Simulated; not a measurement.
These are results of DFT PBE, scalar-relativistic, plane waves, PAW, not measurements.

Structure of SnAu:

```xyz
4
Lattice="4.4142 0.0000 0.0000 -2.2071 3.8228 0.0000 0.0000 0.0000 5.6698" Properties=species:S:1:pos:R:3 pbc="T T T"
Sn    0.0000    2.5485    1.4175
Sn    2.2071    1.2743    4.2524
Au    0.0000    0.0000    0.0000
Au    0.0000    0.0000    2.8349
```

Cutoff 420 eV; k points 12×12×8 on the computed 4-atom cell (Γ-centred); Gaussian smearing, width 0.10 eV; no spin polarisation.

Levels along Γ–M–K–Γ–A–L–H–A | L–M | H–K, in eV from the Fermi level, sorted by energy at each point. Points in fractions of the primitive reciprocal vectors: Γ (0.000 0.000 0.000), M (0.500 0.000 0.000), K (0.333 0.333 0.000), A (0.000 0.000 0.500), L (0.500 0.000 0.500), H (0.333 0.333 0.500).
```tsv
point	k (1/Å, with 2π)	band 30	band 31	band 32	band 33	band 34	band 35	band 36
Γ	0.000	-3.63	-0.97	0.94	0.94	2.57	2.90	3.16
-	0.117	-3.63	-0.98	0.21	0.74	2.29	3.18	3.30
-	0.235	-3.62	-1.01	-0.96	0.28	1.67	3.60	3.73
-	0.352	-3.62	-2.06	-1.07	-0.27	1.06	3.05	3.91
-	0.470	-3.62	-2.89	-1.16	-0.79	0.44	2.13	3.99
-	0.587	-3.62	-2.90	-1.31	-1.23	-0.22	1.32	3.77
-	0.704	-3.62	-2.36	-1.53	-1.51	-0.88	0.80	3.65
M	0.822	-3.62	-1.93	-1.64	-1.62	-1.34	0.62	3.62
-	0.890	-3.62	-2.02	-1.90	-1.58	-0.98	0.62	3.68
-	0.957	-3.62	-2.51	-1.81	-1.47	-0.54	0.62	3.27
-	1.025	-3.63	-2.97	-1.68	-1.29	-0.15	0.61	2.66
-	1.093	-3.64	-3.36	-1.52	-1.05	0.17	0.58	2.09
-	1.161	-3.67	-3.64	-1.34	-0.77	0.44	0.47	1.57
-	1.228	-3.67	-3.65	-1.19	-0.45	0.24	0.67	1.15
K	1.296	-3.66	-3.66	-1.13	-0.11	-0.11	0.87	0.87
-	1.432	-3.67	-3.65	-1.41	-0.75	0.66	0.88	1.24
-	1.567	-3.63	-3.46	-1.82	-1.08	1.32	1.49	1.62
-	1.703	-3.63	-3.55	-1.66	-1.14	1.77	2.05	2.34
-	1.839	-3.63	-2.50	-1.08	-0.98	2.02	2.48	3.12
-	1.974	-3.62	-1.27	-1.02	-0.12	2.12	2.80	3.68
-	2.110	-3.63	-0.98	0.05	0.65	2.33	2.92	3.66
Γ	2.245	-3.63	-0.97	0.94	0.94	2.57	2.90	3.16
-	2.324	-3.66	-1.01	0.99	0.99	2.49	2.96	3.15
-	2.404	-3.76	-1.09	1.13	1.13	2.24	3.12	3.12
-	2.483	-3.90	-1.15	1.35	1.35	1.88	3.08	3.08
-	2.562	-4.07	-1.10	1.43	1.61	1.61	2.99	2.99
-	2.641	-4.24	-0.89	0.93	1.90	1.90	2.87	2.87
-	2.720	-4.41	-0.54	0.42	2.20	2.20	2.69	2.69
A	2.799	-4.56	-0.08	-0.08	2.46	2.46	2.46	2.46
-	2.917	-4.55	-0.12	-0.12	2.10	2.10	2.32	2.32
-	3.034	-4.54	-0.37	-0.37	1.54	1.54	1.97	1.97
-	3.151	-4.51	-1.01	-1.01	1.32	1.32	1.56	1.56
-	3.269	-4.47	-1.86	-1.86	1.18	1.18	1.35	1.35
-	3.386	-4.43	-2.69	-2.69	0.87	0.87	1.44	1.44
-	3.504	-4.36	-3.37	-3.37	0.68	0.68	1.49	1.49
L	3.621	-4.22	-3.71	-3.71	0.61	0.61	1.51	1.51
-	3.689	-4.22	-3.69	-3.69	0.26	0.26	1.89	1.89
-	3.757	-4.23	-3.62	-3.62	-0.30	-0.30	2.53	2.53
-	3.824	-4.26	-3.52	-3.52	-0.85	-0.85	3.20	3.20
-	3.892	-4.29	-3.41	-3.41	-1.33	-1.33	3.84	3.84
-	3.960	-4.34	-3.30	-3.30	-1.73	-1.73	4.35	4.35
-	4.028	-4.39	-3.22	-3.22	-2.00	-2.00	4.62	4.62
H	4.096	-4.43	-3.19	-3.19	-2.08	-2.08	4.71	4.71
-	4.231	-4.33	-3.15	-3.15	-1.82	-1.82	4.36	4.36
-	4.367	-4.32	-2.75	-2.75	-1.27	-1.27	3.61	3.61
-	4.502	-4.40	-2.03	-2.03	-0.57	-0.57	2.87	2.87
-	4.638	-4.48	-1.20	-1.20	0.25	0.25	2.30	2.30
-	4.773	-4.53	-0.48	-0.48	1.14	1.14	2.07	2.07
-	4.909	-4.55	-0.14	-0.14	1.99	1.99	2.28	2.28
A	5.045	-4.56	-0.08	-0.08	2.46	2.46	2.46	2.46
L	5.045	-4.22	-3.71	-3.71	0.61	0.61	1.51	1.51
-	5.124	-4.16	-3.75	-3.58	0.13	1.11	1.16	1.85
-	5.203	-4.10	-3.70	-3.37	-0.31	0.79	1.65	2.18
-	5.282	-3.92	-3.46	-3.10	-0.71	0.38	2.22	2.40
-	5.361	-3.81	-3.00	-2.76	-1.07	-0.06	1.91	2.82
-	5.440	-3.75	-2.51	-2.38	-1.36	-0.52	1.30	3.45
-	5.519	-3.67	-2.10	-1.96	-1.57	-0.98	0.82	3.66
M	5.599	-3.62	-1.93	-1.64	-1.62	-1.34	0.62	3.62
H	5.599	-4.43	-3.19	-3.19	-2.08	-2.08	4.71	4.71
-	5.678	-4.28	-3.23	-3.23	-2.01	-2.01	4.40	4.40
-	5.757	-3.99	-3.31	-3.31	-1.82	-1.82	3.77	3.77
-	5.836	-3.41	-3.41	-3.35	-1.53	-1.53	3.07	3.07
-	5.915	-3.51	-3.51	-2.66	-1.17	-1.17	2.38	2.38
-	5.994	-3.59	-3.59	-1.98	-0.77	-0.77	1.73	1.73
-	6.074	-3.64	-3.64	-1.40	-0.35	-0.35	1.16	1.16
K	6.153	-3.66	-3.66	-1.13	-0.11	-0.11	0.87	0.87
```

Spin-orbit coupling is left out, which matters for the bands of heavy elements.

Run time: a run of the PBE single point behind this (4 atoms in its input) took 88 s of wall time on one thread of AMD EPYC 7R43 (Zen 3), with a peak memory of 0.87 GiB. Command: `dft run input.yaml --threads 1 --pin off --max-ram 2560MiB --backend cpu --events-out ev --progress --plain --runs-dir out`. The host was shared, so the time is rough. The program was a development build.
